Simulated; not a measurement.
## Trial structures of Cs₂CaH₄

Cs₂CaH₄ was placed in 8 structures, taken from a database of computed structures, borrowed from other compounds or built from prototypes, and relaxed with PBEsol and then r2SCAN+rVV10, symmetry kept. Energies are static, from a final single point; gaps are the least over its mesh and special points. Computed values for non-magnetic cells; some structures come from databases, others from prototypes and may be hypothetical.

```json
{"start": "Al2ZnS4 type (No. 82)", "ends in": "I-4", "volume (Å³/atom)": "38.56", "energy, r2SCAN+rVV10 (meV/atom)": "255", "gap, r2SCAN+rVV10 (eV)": "3.24", "shaken (PBEsol)": "falls 128 meV"}
{"start": "Li2MnBr4 type (No. 65)", "ends in": "Cmmm", "volume (Å³/atom)": "29.47", "energy, r2SCAN+rVV10 (meV/atom)": "112", "gap, r2SCAN+rVV10 (eV)": "2.38", "shaken (PBEsol)": "returns (14 atoms)"}
{"start": "K2PdCl4 type (No. 123)", "ends in": "P4/mmm", "volume (Å³/atom)": "30.57", "energy, r2SCAN+rVV10 (meV/atom)": "258", "gap, r2SCAN+rVV10 (eV)": "2.11", "shaken (PBEsol)": "falls 123 meV"}
{"start": "Al2ZnSe4 type (No. 6)", "ends in": "Cmmm", "volume (Å³/atom)": "22.77", "energy, r2SCAN+rVV10 (meV/atom)": "89", "gap, r2SCAN+rVV10 (eV)": "2.85", "shaken (PBEsol)": "falls 21 meV"}
{"start": "Cu2WS4 type (No. 111)", "ends in": "P4/mmm", "volume (Å³/atom)": "24.57", "energy, r2SCAN+rVV10 (meV/atom)": "175", "gap, r2SCAN+rVV10 (eV)": "1.31", "shaken (PBEsol)": "falls 72 meV"}
{"start": "database cell I4/mmm (7 atoms)", "ends in": "I4/mmm", "volume (Å³/atom)": "22.70", "energy, r2SCAN+rVV10 (meV/atom)": "0", "gap, r2SCAN+rVV10 (eV)": "3.36", "shaken (PBEsol)": "returns (14 atoms)"}
{"start": "Cu2HgI4 type (No. 121)", "ends in": "I-42m", "volume (Å³/atom)": "31.75", "energy, r2SCAN+rVV10 (meV/atom)": "229", "gap, r2SCAN+rVV10 (eV)": "3.14", "shaken (PBEsol)": "falls 199 meV"}
{"start": "Zr2FeS4 type (No. 8)", "ends in": "C2/m", "volume (Å³/atom)": "23.35", "energy, r2SCAN+rVV10 (meV/atom)": "98", "gap, r2SCAN+rVV10 (eV)": "3.28", "shaken (PBEsol)": "falls 29 meV"}
```
Energies count from the lowest cell; the last column tells what a randomly displaced small cell does when relaxed without symmetry, which tests only the distortions that fit it.

Of the symmetric cells the lowest is the one started from database cell I4/mmm (7 atoms), which ends in I4/mmm (No. 139), 89 meV an atom below the next (Al2ZnSe4 type (No. 6)). With PBEsol some shaken cells land within 15 meV an atom of the lowest symmetric one. Other structures, not tried here, could lie lower.

The falls are PBEsol's, in meV an atom on the shaken cell's own mesh; a cell that falls isn't a minimum, and its place in the table may change once it distorts.

The cells in order of energy (the first three):
- database cell I4/mmm (7 atoms): I4/mmm, 22.70 Å³ an atom. Cs has 9 H at 3.09–3.22 Å; Ca has 6 H at 2.28–2.29 Å; H has 1 Ca at 2.29 Å and 5 Cs at 3.09–3.22 Å; H has 2 Ca at 2.28 Å and 4 Cs at 3.22 Å.
- Al2ZnSe4 type (No. 6): Cmmm, 22.77 Å³ an atom. Cs is surrounded by 4 H at 2.89–3.11 Å; Ca is surrounded by 6 H at 2.31–2.34 Å; H is surrounded by 1 Ca at 2.34 Å and 2 Cs at 3.11 Å; H is surrounded by 2 Ca at 2.31 Å and 2 Cs at 2.89–2.90 Å.
- Zr2FeS4 type (No. 8): C2/m, 23.35 Å³ an atom. Cs has 7 H at 3.02–3.36 Å; Ca has 6 H at 2.27–2.37 Å; H has 2 Ca at 2.37 Å and 3 Cs at 3.06–3.12 Å; H has 1 Ca at 2.27 Å and 4 Cs at 3.02–3.36 Å.

The lowest symmetric cell:
```
CELL_PARAMETERS angstrom
-2.27569 2.27569 7.67088
2.27569 -2.27569 7.67088
2.27569 2.27569 -7.67088
ATOMIC_POSITIONS crystal
Cs 0.64891 0.64891 0.00000
Cs 0.35109 0.35109 0.00000
Ca 0.00000 0.00000 0.00000
H 0.85064 0.85064 0.00000
H 0.14936 0.14936 0.00000
H 0.00000 0.50000 0.50000
H 0.50000 0.00000 0.50000
```

The runs are scalar-relativistic, without spin-orbit coupling.

Wall-clock times: r2SCAN+rVV10 single point (8 runs, 7 atoms), 18 to 54 s each on 2 threads; PBEsol relaxation (16 runs, 7 to 14 atoms), 13 s to 6 min each on 2 threads, plus one NVIDIA H100 GPU for 8 of the runs; r2SCAN+rVV10 relaxation (8 runs, 7 atoms), 47 s to 6.1 min each on 2 threads. They ran on 2 threads of AMD EPYC 7R13 (Zen 3), plus one NVIDIA H100 GPU for 8 of the runs. Launch command of the longest: `dft run input.yaml --threads 2 --pin off --max-ram 29491MiB --backend cpu --events-out ev --progress --plain --runs-dir out`. This isn't a like-for-like benchmark. The hosts were shared, and the program was a development build.
